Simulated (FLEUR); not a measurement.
The system is Li2O.

```xyz
3
Lattice="0.0000 2.3269 2.3269 2.3269 0.0000 2.3269 2.3269 2.3269 0.0000" Properties=species:S:1:pos:R:3 pbc="T T T"
O     0.0000    0.0000    0.0000
Li    1.1634    1.1634    1.1634
Li    3.4903    3.4903    3.4903
```

The cell comes from a database or a generator and needn't be the stable form of this composition.

- Program: FLEUR MaX-R8.1 (patched build s14)
- Task: single point
- Functional: PBE
- Potentials or basis: all-electron
- Basis: FLAPW
- Kmax: 4.09 1/bohr
- k mesh: 10 × 10 × 10
- Occupations: fermi-dirac, width 0.05 eV
- Spin: no spin polarisation
- Gmax: 12.7 1/bohr
- Muffin-tin radii: O 1.71, Li 1.71 bohr
- lmax: O 8, Li 8
- Local orbitals a species: O 3, Li 3
- Max iterations: 60
- Mixing factor: 0.05
- Mixer: Anderson
- Mixer history: 15
- Density convergence: 1e-05 me/bohr^3

On this cell: largest force zero by symmetry; band gap on the k mesh 4.94 eV, indirect (least direct gap 5.10 eV).

The same run follows on a disturbed copy (atoms moved at random, drawn with an rms of 0.05 Å):

```
CELL_PARAMETERS angstrom
0.00000 2.32685 2.32685
2.32685 0.00000 2.32685
2.32685 2.32685 0.00000
ATOMIC_POSITIONS crystal
O 0.98517 0.00708 0.01581
Li 0.25708 0.23474 0.27505
Li 0.75130 0.73998 0.75352
```

**Question.** What changes?

**Answer.** The energy moves by +6.2 meV/atom; largest force 0.306 eV/Å; band gap on the k mesh 4.87 eV, indirect (least direct gap 5.03 eV).

Forces on the atoms (eV/Å):
```
O   -0.227  0.188  0.006
Li  -0.011 -0.305 -0.019
Li   0.238  0.116  0.012
```

A k mesh can miss the band edges.

Run times: of two timed runs behind this (PBE single point; inputs of 3 atoms), the shorter needed 13 s of wall time and the longer 7.1 min, on one thread of Intel Xeon 6975P-C (Granite Rapids). Launch command: `inpgen -f crystal.txt -profile fastHighL; fleur`. The hosts were shared, so the times are rough.
